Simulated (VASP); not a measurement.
Write the native input for VASP 6.6.1 that does the following.

```yaml
Task: single point
Functional: PBE
Potentials_or_basis: VASP PAW PBE potentials, release 64 (Eu, O)
Cutoff: 520 eV
k_mesh: 8 × 8 × 5
Occupations: gaussian, width 0.013 eV
Spin: collinear spin, ferromagnetic start
Starting_moments: "[7.0, 7.0, 0.0, 0.0, 0.0] μB"
Further_INCAR_settings: ALGO = Normal; EDIFF = 1e-06; NBANDS = 38
```

The structure of Eu2O3 lies in POSCAR:

```
Eu2O3
1.0
    3.7882997899      0.0000000000      0.0000000000
   -1.8941498949      3.2807638552      0.0000000000
    0.0000000000      0.0000000000      5.8208371100
Eu O
2 3
Direct
    0.3333333333      0.6666666667      0.2424440900
    0.6666666667      0.3333333333      0.7575559100
    0.3333333333      0.6666666667      0.6511035700
    0.6666666667      0.3333333333      0.3488964300
    0.0000000000      0.0000000000      0.0000000000
```

Measurements of this composition are mostly on another form, of space group No. 206.

The input as run:

INCAR

```
PREC = Accurate ; ENCUT = 520
EDIFF = 1E-6 ; ISMEAR = 0
SIGMA = 0.013000000000000001 ; LREAL = False
LASPH = True ; NELM = 100
ALGO = Normal ; ISIF = 2
LWAVE = False ; LCHARG = True
ISPIN = 2 ; MAGMOM = 7 7 0 0 0
LORBIT = 11 ; LMAXMIX = 6
GGA = PE ; LELF = True
LVHAR = True ; NBANDS = 38
```

KPOINTS

```
regular mesh
0
Gamma
  8 8 5
```

Potentials or basis: VASP PAW PBE potentials, release 64 (Eu, O).

Run with:

```console
$ cat potpaw_PBE.64/Eu/POTCAR potpaw_PBE.64/O/POTCAR > POTCAR
$ mpirun -np 1 vasp_std > vasp.out
```

It gave:

The pressure is 1.5 GPa and the largest force is 0.084 eV/Å. The band gap on the k mesh is none (metal or under the smearing width), the net moment is 12.00 μB per cell and the site moments are Eu +6.05; O -0.14, -0.19 μB. The valence electrons inside the program's atomic spheres are Eu 14.62; O 5.03, 4.94.

Caveat: spin-orbit coupling is left out, which moves the levels of the heavy elements; without U or exact exchange the f levels are misplaced, which can close gaps and shift moments and volumes.

Wall time 8.1 min on 1 thread of Intel(R) Xeon(R) 6975P-C (Granite Rapids) (shared host), peak memory 0.34 GiB.
